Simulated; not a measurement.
# A run on Al$_{2}$O$_{3}$ that went wrong

Someone meant to compute Al$_{2}$O$_{3}$ with PBE, plane waves and PAW and wrote this input.

```yaml
crystal:
  lattice:
    - [1.500843248, 0.8665122532, 5.76671378]
    - [-1.500843248, 0.8665122532, 5.76671378]
    - [0.0, -1.7330245065, 5.76671378]
  atoms:
    - { symbol: Al, position: [0.80706128, 0.80706128, 0.80706128] }
    - { symbol: Al, position: [0.19349481, 0.19349481, 0.19349481] }
    - { symbol: O, position: [0.97182741, 0.97182741, 0.97182741] }
    - { symbol: O, position: [0.41787587, 0.41787587, 0.41787587] }
    - { symbol: O, position: [0.30673961, 0.30673961, 0.30673961] }
basis:
  ecutwfc: 420
kpoints:
  mp_grid: { grid: [12, 12, 12] }
hamiltonian:
  xc: pbe
scf:
  occupations: { method: gaussian, width: 0.1 }
  max_iter: 51
output:
  forces: true
  stress: true
  eigenvalues: true
```

Command:

```bash
dft run input.yaml --threads 1 --pin off --max-ram 2560MiB --backend cpu --events-out ev --progress --plain --runs-dir out
```

From the log (HF is the Harris–Foulkes energy, dr2 the density residual in eV):

```text
basis.fft_grid_basis auto: the FFT boxes are laid along the combinations [[1, 0, -1], [0, 1, -1], [0, 0, 1]] of the cell's own vectors, 3.002, 3.002 and 6.021 Å long. The dense box has 24×24×45 points. Along the cell's own vectors, as sized, it would have 45×45×45, 3.52 times as many. Of the 6 symmetry operations that the crystal satisfies within crystal.symmetry.tolerance (time reversal apart …
Pseudopotential: Al, paw, valence charge 3, recommended cutoff 420 eV (normal)
Pseudopotential: O, paw, valence charge 6, recommended cutoff 420 eV (normal)
Crystal: 5 atoms, lattice volume = 44.998 Å³
Basis set: ecut = 420 eV, 841 PW (Γ), FFT grids on a1−a3, a2−a3, a3, exchange–correlation on 48×48×90 points (8 copies of the dense FFT grid, shifted against one another)
Bands: 17, of which v1, the nominal top of the filled ones, is band 12 counted from 1 (11 counted from 0)
Symmetry: 6 space group operations
Space group: R3m (ITA 160), of the structure as read, at distance tolerance 3.6e-5 Å
k-points: 189 of 1728 (time reversal used)
Initial density: superposition of atomic densities, corrected by the library's trained network
SCF iter   1: HF=-2761.139744 eV  Δρ=1.85e-2  dr2=2.94e-1
SCF iter   2: HF=-2761.122615 eV  Δρ=8.81e-3  dr2=6.21e-2
SCF iter   3: HF=-2761.116099 eV  Δρ=2.07e-3  dr2=3.99e-3
SCF iter   4: HF=-2761.115442 eV  Δρ=4.97e-4  dr2=2.43e-4
SCF iter   5: HF=-2761.115414 eV  Δρ=1.61e-4  dr2=2.31e-5
SCF iter   6: HF=-2761.115229 eV  Δρ=5.96e-5  dr2=4.62e-6
SCF iter   7: HF=-2761.115228 eV  Δρ=1.62e-5  dr2=3.04e-7
SCF iter   8: F=-2761.115228 eV  HF=-2761.115228 eV  Δρ=4.62e-6  dr2=1.36e-8
SCF 1 converged in 8 iterations: F = -2761.115228 eV  dr2 = 1.36e-8
SCF converged after 8 iterations
Free energy (F): -2761.115228 eV
E sigma→0 (E₀):  -2761.103869 eV
Entropy (-TS):   -0.022718 eV (-4.544 meV/atom)
Fermi energy:    9.890085 eV
--- Forces (eV/Å), atoms counted from 1 ---
  atom   1  Al     0.00000000     0.00000000   -16.00379050
  atom   2  Al     0.00000000    -0.00000000    15.74466645
  atom   3  O      0.00000000    -0.00000000     0.71554475
  atom   4  O     -0.00000000    -0.00000000     3.92757905
  atom   5  O     -0.00000000     0.00000000    -4.38380858
--- Stress (GPa, compression-positive) ---
       88.699824       0.000000       0.000000
        0.000000      88.699824       0.000000
       -0.000000       0.000000      88.576488
  P = ⅓ Tr σ = 88.6587 GPa (886.587 kbar)
```

Question: The run converged, but its numbers aren't those of the intended crystal and state. Why?

Answer: The fault is two atoms' positions swapped. Two unlike atoms sit on each other's sites. The cure is the atoms on their own sites.

Fix (which also takes the smearing and iteration limit of the reference run):

```diff
 crystal:
   atoms:
-    - { symbol: Al, position: [0.19349481, 0.19349481, 0.19349481] }
+    - { symbol: Al, position: [0.30673961, 0.30673961, 0.30673961] }
-    - { symbol: O, position: [0.30673961, 0.30673961, 0.30673961] }
+    - { symbol: O, position: [0.19349481, 0.19349481, 0.19349481] }
 scf:
-  occupations: { method: gaussian, width: 0.1 }
-  max_iter: 51
+  occupations: { method: gaussian, width: 0.02 }
```

With the mended input the run converges and gives a pressure of 7.67 GPa, a largest force of 0.078 eV/Å, a gap on the mesh of 4.30 eV. The faulty run's energy lay 4.64 eV per atom higher.

Time of the mended run: 15 s on 1 thread of Intel(R) Xeon(R) Processor @ 2.70GHz, with other jobs on the host, peak memory 0.46 GiB.

This form isn't the usual stable structure of the compound.